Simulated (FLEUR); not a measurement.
## Fe under changes of volume

One of the cells (12.172 Å³/atom); the others are scaled copies at fixed shape and fractional positions:

```
Fe
1.0
     2.41537    0.00000    0.00000
     1.20126    2.35867    0.00000
     0.00726   -0.00016    4.27309
Fe
2
Direct
  0.13700 0.22948 0.25000
  0.86300 0.77052 0.75000
```

This isn't the form of Fe at room conditions, which is bcc.

| Item | Value |
| --- | --- |
| Program | FLEUR MaX-R8.1 (later development tree) |
| Functional | LDA |
| Potentials or basis | all-electron |
| Basis | FLAPW |
| Kmax | 4.78 1/bohr |
| k mesh | 12 × 11 × 6 |
| Occupations | fermi-dirac, width 0.05 eV |
| Spin | collinear spin, ferromagnetic start |
| Starting moments | [3.0, 3.0] μB |

| volume (Å³/atom) | energy over the lowest point (meV/atom) | moment (μB per cell) |
| --- | --- | --- |
| 11.442 | 0.00 | 4.51 |
| 11.685 | 21.55 | 4.65 |
| 12.172 | 76.22 | 4.87 |
| 12.659 | 143.93 | 5.04 |
| 12.902 | ? | ? |

Question: What does the run at 12.902 Å³/atom give?

Answer: Energy over the lowest point 181.45 meV/atom; moment 5.13 μB per cell.

Worked out: A Birch-Murnaghan fit of order 2 (a polynomial in V^(-2/3)) to the other rows has no minimum within the range. It gives 181.66 meV/atom at 12.902 Å³/atom, against the run's 181.45. A parabola through the other rows of the moment, of slope 0.222 μB per Å³/atom there, extrapolates to 5.10 μB, against the run's 5.13.

Energies are extrapolated to zero smearing.

Cost: 5 timed runs behind this (LDA equation of state; inputs of 2 atoms) took 13 to 17 min of wall time each (median 16 min), on one thread of Intel Xeon at 2.7 GHz. Launch command: `inpgen -f crystal.txt -profile fastHighL; fleur_MPI`. The hosts were shared, so the times are rough.
